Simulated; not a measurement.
**I: the effect of target pressure**

Crystal: I.

```
I
1.0
     0.00000    2.36560    3.90984
     2.19225    0.00000    3.90984
     2.19225    2.36560    0.00000
I
1
Direct
  0.00000 0.00000 0.00000
```

Alike in all runs:

```yaml
Program: an electronic-structure code
Task: relaxation of cell and atoms
Functional: r2SCAN
Potentials_or_basis: built-in PAW
Cutoff: "500 eV (not typed: the program's choice for these potentials)"
k_mesh: 9 × 9 × 9
Occupations: fermi-dirac, width 0.05 eV
Spin: no spin polarisation
```

Each run relaxes the cell or the atoms first.

Q: One run gave: relaxed volume 36.06 Å³/atom. Which target pressure did it use?
A. 10 GPa
B. 5 GPa
C. 20 GPa
D. 2 GPa
E. 30 GPa

A: D.

```tsv
target pressure	relaxed volume (Å³/atom)
0 GPa	40.55
2 GPa	36.06
5 GPa	32.74
10 GPa	29.72
20 GPa	26.27
30 GPa	24.12
```

Caveats: the plane-wave basis is chosen anew once the cell has moved, so the energies of steps on either side of that aren't comparable; an odd number of electrons without spin polarisation forces a metal; a magnetic or distorted state may lie lower; the PAW data sets come from PBE, with cores solved anew for the run's functional, which leaves a small shift of forces and pressure; the volume moved by over 15 % (some runs).

Cost: 6 timed runs behind this (r2SCAN cell relaxation) needed 14 to 61 s of wall time each (median 57 s), on 2 threads of Arm Neoverse V1. Launch command: `dft run input.yaml --threads 2 --pin off --max-ram 5632MiB --backend cpu --events-out ev --progress --plain --runs-dir out`. The hosts were shared, so the times are rough. The program was a development build.
